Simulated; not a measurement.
PdPt:

```
Pt Pd
1.0
     1.38340    0.79871    4.56037
    -1.38340    0.79871    4.56037
     0.00000   -1.59741    4.56037
Pt Pd
1 1
Direct
  0.50000 0.50000 0.50000
  0.00000 0.00000 0.00000
```

The cell comes from a database or a generator and needn't be the stable form of this composition.

| Item | Value |
| --- | --- |
| Program | unnamed code |
| Task | relaxation of cell and atoms |
| Functional | PBEsol |
| Potentials or basis | built-in PAW |
| Cutoff | 420 eV (not typed: the program's choice for these potentials) |
| k mesh | 11 × 11 × 11 |
| Occupations | fermi-dirac, width 0.05 eV |
| Spin | no spin polarisation |

At the start: volume 15.12 Å³/atom.

Q: How do energy, volume and symmetry change on relaxing?

A: It ends after 5 steps and the volume is 14.74 Å³/atom (-2.5 %); space group R-3m (No. 166, to 0.05 Å).

The path:
| step | energy change (eV) | largest force (eV/Å) | volume (Å³) |
| --- | --- | --- | --- |
| 1 | 0.0000 | 0.0000 | 30.23 |
| 2 | -0.0151 | 0.0000 | 29.53 |
| 3 | -0.0153 | 0.0000 | 29.47 |
| 4 | -0.0153 | 0.0000 | 29.48 |
| 5 | -0.0150 | 0.0000 | 29.48 |

Final structure:
```
CELL_PARAMETERS angstrom
1.37638 0.79465 4.49185
-1.37638 0.79465 4.49185
0.00000 -1.58930 4.49185
ATOMIC_POSITIONS crystal
Pt 0.50000 0.50000 0.50000
Pd 0.00000 0.00000 0.00000
```

Caveat: the plane-wave basis is chosen anew once the cell has moved, so the energies of steps on either side of that aren't comparable; the PAW data sets come from PBE, with cores solved anew for the run's functional, which leaves a small shift of forces and pressure.

Cost: the PBEsol cell relaxation behind this (2 atoms in its input) took 17 s on 2 threads of Arm Neoverse V1, with a peak memory of 0.38 GiB. The command was `dft run input.yaml --threads 2 --pin off --max-ram 5632MiB --backend cpu --events-out ev --progress --plain --runs-dir out`. The host was shared with other jobs. The program was a development build.
